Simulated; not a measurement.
# GaAs (P6_3mc): zone-centre phonons and dielectric response

Perturbation theory with PBEsol in a plane-wave code on the PBEsol cell, ground state and force constants on a 6×6×4 mesh. (Simulation; spin polarisation is off.)

Space group P6_3mc (No. 186), hexagonal; a = 3.989 Å, c = 6.569 Å in the conventional setting, 22.63 Å³ an atom. Around Ga lie 4 As at 2.45–2.46 Å; around As lie 4 Ga at 2.45–2.46 Å.

```
CELL_PARAMETERS angstrom
3.98886 0.00000 0.00000
-1.99443 3.45446 0.00000
0.00000 0.00000 6.56863
ATOMIC_POSITIONS crystal
Ga 0.33333 0.66667 0.99999
Ga 0.66667 0.33333 0.49999
As 0.33333 0.66667 0.37401
As 0.66667 0.33333 0.87401
```

Optical modes without the longitudinal term:
```
ω (cm⁻¹)  degeneracy  IR intensity, summed over the level ((D/Å)²/amu)
      53           2                                              0.00
     202           1                                              0.00
     233           1                                              0.00
     252           2                                              0.00
     262           1                                              6.21
     264           2                                             10.00
```

The zone-centre optical frequencies run from 53 to 264 cm⁻¹, none imaginary (the rest of the zone wasn't tested). With the long-range field the highest mode reaches 282 cm⁻¹. The program warns that the force constants, and all that is formed from them, aren't settled on this k mesh. Of the real levels 2 are infrared active, the strongest at 264 cm⁻¹.

The electronic dielectric tensor ε∞ is 13.25 along x and y, 13.55 along z. With the ions relaxed, ε⁰ is 14.9 along x and y, 15.7 along z. Born charges, averaged over directions: Ga +2.05, As -2.05 e.

Wall-clock times: PBEsol relaxation (4 atoms), 16 s; PBE relaxation (4 atoms), 21 s; PBE band structure (4 atoms), 23 s; PBEsol phonon run, 7.9 min. They ran on 2 threads of Arm Neoverse N1. Launch command: `dft run input.yaml --threads 2 --pin off --max-ram 2211MiB --backend cpu --events-out ev --progress --plain --runs-dir out`. Each time covers all that its run computed. The hosts were shared, so the times are rough. The program was a development build.
